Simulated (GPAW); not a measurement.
The system is CdS (Greenockite).

```
Cd S
1.0
     4.15000    0.00000    0.00000
    -2.07500    3.59401    0.00000
     0.00000    0.00000    6.73700
Cd S
2 2
Direct
  0.66667 0.33333 0.50000
  0.33333 0.66667 0.00000
  0.66667 0.33333 0.87500
  0.33333 0.66667 0.37500
```

- Program: GPAW 26.7.0
- Task: relaxation of cell and atoms
- Functional: BP86
- Dispersion: D3
- Potentials or basis: PAW data sets generated in the run's folder for this functional
- Cutoff: 600 eV
- Basis: pw
- k mesh: 5 × 5 × 3
- Occupations: fermi-dirac, width 0.05 eV
- Spin: no spin polarisation

At the start: pressure -2.2 GPa; volume 25.12 Å³/atom.

Task: How do energy, volume and symmetry change on relaxing?

Result: Over 17 steps the energy falls by 6.2 meV/atom and the volume is 24.25 Å³/atom (-3.4 %); space group P6_3mc (No. 186, to 0.05 Å).

Step by step:
```tsv
step	energy change (eV)	largest force (eV/Å)	pressure (GPa)	volume (Å³)
1	0.0000	0.0639	-2.22	100.48
2	-0.0037	0.0562	-2.07	100.22
3	-0.0099	0.0421	-1.77	99.72
4	-0.0168	0.0207	-1.34	99.01
5	-0.0224	0.0030	-0.79	98.15
6	-0.0247	0.0255	-0.14	97.22
7	-0.0234	0.0327	0.51	96.31
8	-0.0235	0.0319	0.50	96.32
9	-0.0236	0.0301	0.48	96.35
10	-0.0237	0.0263	0.45	96.39
11	-0.0239	0.0223	0.41	96.44
12	-0.0241	0.0177	0.36	96.51
13	-0.0243	0.0128	0.31	96.58
14	-0.0245	0.0077	0.25	96.67
15	-0.0247	0.0023	0.17	96.77
16	-0.0248	0.0041	0.09	96.89
17	-0.0249	0.0083	-0.01	97.02
```

Final structure:
```
Cd S
1.0
     4.09866    0.00000    0.00000
    -2.04933    3.54954    0.00000
     0.00000    0.00000    6.66867
Cd S
2 2
Direct
  0.66667 0.33333 0.49945
  0.33333 0.66667 0.99945
  0.66667 0.33333 0.87555
  0.33333 0.66667 0.37555
```

Caveat: the real-space grid changes only in steps as the cell moves.

The BP86+D3 cell relaxation behind this (4 atoms in its input) took 5.2 min of wall time on one thread of Arm Neoverse V1. The host was shared, so the time is rough.
